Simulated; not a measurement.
Input of a run:

File input.yaml:

```yaml
crystal:
  lattice:
    - [1.5090029946, 0.8712232851, 5.337054717]
    - [-1.5090029946, 0.8712232851, 5.337054717]
    - [0.0, -1.7424465703, 5.337054717]
  atoms:
    - { symbol: Fe, position: [0.5, 0.5, 0.5], spin: 3.0 }
    - { symbol: Na, position: [0.0, 0.0, 0.0] }
    - { symbol: O, position: [0.23486116, 0.23486116, 0.23486116] }
    - { symbol: O, position: [0.76513884, 0.76513884, 0.76513884] }
kpoints:
  mp_grid: { grid: [10, 10, 10] }
scf:
  occupations: { method: fermi_dirac, width: 0.05 }
hamiltonian:
  xc: pbesol
  pseudopotentials: { kind: all_electron, lapw: { basis_error: 0.002 } }
  hubbard:
    sites: [{ species: Fe, l: d, u_eff: 4 }]
    double_counting: fll
    projectors: ortho-atomic
magnetization:
  spin_polarized: true
output:
  forces: true
  stress: true
  eigenvalues: true
  dos: { projected: false, de: 0.1, e_range: [-20, 6] }
```

Potentials or basis: all-electron LAPW, scalar-relativistic.

The run is started by

```sh
$ dft run input.yaml --threads 4 --pin off --max-ram 12288MiB --backend cpu --events-out ev --progress --plain --runs-dir out
```

Question: Estimate the absolute moment.

Answer: 5.00 μB per cell.

Question: What does it give for the band gap on the k mesh?

Answer: 1.31 eV, indirect (least direct gap 1.48 eV).

Stress tensor (GPa, compression positive):
```
1.72 0.00 0.00
0.00 1.72 0.00
0.00 0.00 1.30
```

Caveat: the magnetic state may not be the lowest; a cell with one magnetic atom can't hold antiferromagnetic order, which such compounds often take; the density of states is complete only up to the lowest level of the last band computed. The state reached can hang on the start; a lower one may exist.

Timing: a run of the calculation behind this (4 atoms in its input) took 2.4 min of wall time on 4 threads of Intel Xeon at 2.5 GHz (Skylake/Cascade Lake), with a peak memory of 1.1 GiB. The host was shared with other jobs. The program was a development build.
